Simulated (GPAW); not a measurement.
Sn:

```
CELL_PARAMETERS angstrom
-1.89465 1.89465 1.89465
1.89465 -1.89465 1.89465
1.89465 1.89465 -1.89465
ATOMIC_POSITIONS crystal
Sn 0.00000 0.00000 0.00000
```

This isn't the form of Sn at room conditions, which is tetragonal (white tin).

```yaml
Program: GPAW 26.7.0
Task: relaxation of cell and atoms
Functional: PBEsol
Dispersion: D4
Potentials_or_basis: PAW data sets generated in the run's folder for this functional
Cutoff: 600 eV
Basis: pw
k_mesh: 10 × 10 × 10
Occupations: fermi-dirac, width 0.05 eV
Spin: no spin polarisation
```

At the start: pressure -3.8 GPa; volume 27.20 Å³/atom.

Task: Where does the relaxation end?

Result: Over 4 steps the energy falls by 27.8 meV/atom and the volume is 25.14 Å³/atom (-7.6 %); space group Im-3m (No. 229, to 0.05 Å).

Step by step:
```tsv
step	energy change (eV)	largest force (eV/Å)	pressure (GPa)	volume (Å³)
1	0.0000	0.0000	-3.85	27.20
2	-0.0155	0.0000	-2.69	26.45
3	-0.0276	0.0000	0.47	24.93
4	-0.0278	0.0000	-0.04	25.14
```

Final structure:
```xyz
1
Lattice="-1.8454 1.8454 1.8454 1.8454 -1.8454 1.8454 1.8454 1.8454 -1.8454" Properties=species:S:1:pos:R:3 pbc="T T T"
Sn    0.0000    0.0000    0.0000
```

Caveat: the real-space grid changes only in steps as the cell moves; pairwise dispersion overbinds metals, which lowers pressure and volume.

Cost: the PBEsol+D4 cell relaxation behind this took 22 s of wall time on one thread of Intel Xeon 6975P-C (Granite Rapids). The host was shared with other jobs, which can slow a run.
